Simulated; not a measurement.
**Calculated ²³Na NMR of the central transition for Na2H6PtO6**

Cell: a structure deposited in the COD, ions relaxed with PBE at fixed cell.

```cif
data_Na2H6PtO6
_symmetry_space_group_name_H-M 'P-3'
_symmetry_Int_Tables_number 147
_cell_length_a 5.8310
_cell_length_b 5.8310
_cell_length_c 4.7550
_cell_angle_alpha 90.000
_cell_angle_beta 90.000
_cell_angle_gamma 120.000
loop_
_atom_site_label
_atom_site_type_symbol
_atom_site_symmetry_multiplicity
_atom_site_Wyckoff_symbol
_atom_site_fract_x
_atom_site_fract_y
_atom_site_fract_z
Na Na 2 d 0.3333 0.6667 0.0553
H H 6 g 0.3244 0.1445 0.3961
Pt Pt 1 a 0.0000 0.0000 0.0000
O O 6 g 0.2976 0.0202 0.2431
```

One atom of each set is listed.

The numbers come from a DFT calculation (PBE, plane waves and PAW, scalar-relativistic, 420 eV cutoff, Γ-centred 5×5×5 k-points, Fermi–Dirac smearing 0.02 eV).

²³Na has I = 3/2 and Q = 104.0 mb (Pyykkö 2018); at 9.4 T its Larmor frequency is ν₀ = 105.9 MHz. Only the quadrupole interaction is simulated: positions count from each site's isotropic chemical shift, and J coupling is left out, as are shift anisotropy and dipolar coupling, which fast spinning averages.

Task: Simulate the second-order pattern (fast magic-angle spinning, Gaussian broadening 0.07 kHz) of site Na (6 O at 2.35–2.46 Å).

Result: The calculation gives C_Q = 1.53 MHz and η = 0.00, so ν_Q = 0.764 MHz and the centre of gravity lies at -5.20 ppm (-0.550 kHz).

offset (kHz), height and a bar:
```
   -1.424          0 
   -1.368          4 #
   -1.311          6 ##
   -1.255          6 ##
   -1.199          6 ##
   -1.143          7 ##
   -1.087          7 ##
   -1.031          7 ##
   -0.974          8 ##
   -0.918         16 #####
   -0.862         70 #####################
   -0.806         76 #######################
   -0.750         55 ################
   -0.693         48 ##############
   -0.637         45 #############
   -0.581         44 #############
   -0.525         44 #############
   -0.469         45 ##############
   -0.413         48 ##############
   -0.356         54 ################
   -0.300         67 ####################
   -0.244        100 ##############################
   -0.188         78 #######################
   -0.132          8 ##
```

An axis of threefold or higher order runs through Na, so V_zz lies along it and η is zero.

Cost: the run behind this (15 atoms in its input) took 51 s (wall time) on one thread of Intel Xeon Platinum 8375C (Ice Lake). The command was `dft run input.yaml --threads 1 --pin off --max-ram 2560MiB --backend cpu --events-out ev --progress --plain --runs-dir out`. The host was shared with other jobs. The program was a development build.
